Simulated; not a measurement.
## What DFT gives for NaPN2

```
CELL_PARAMETERS angstrom
-2.47125 2.47125 3.46723
2.47125 -2.47125 3.46723
2.47125 2.47125 -3.46723
ATOMIC_POSITIONS crystal
Na 0.50000 0.50000 0.00000
Na 0.25000 0.75000 0.50000
N 0.37500 0.24890 0.37390
N 0.75110 0.12500 0.12610
N 0.87500 0.00110 0.62610
N 0.99890 0.62500 0.87390
P 0.00000 0.00000 0.00000
P 0.75000 0.25000 0.50000
```

Level: PBE, no spin polarisation; 420 eV; 7×7×7 Γ-centred mesh; fermi-dirac occupations (width 0.1 eV); the program, fixed geometry.

- Electronic structure: The gap is 4.80 eV, indirect (the least direct gap found is 4.94 eV). A semilocal functional usually gives too small a gap.
- Band edges: Within 0.7 eV of the edges, the states project mainly on N p (92 %) below the gap and on P p (48 %) and N s (14 %) above it.
- Charges: Bader charges in e: Na +0.84, P +3.52, N -2.18. In the mean P gives up most and N takes most.
- Stress: The pressure is 8.6 GPa (compression positive), so with the atoms held at these fractions the cell would first expand.

Origin: a database entry at a rescaled volume.

Cost: the run behind this (8 atoms in its input) took 1.8 min on one thread (processor not recorded). The program was a development build.
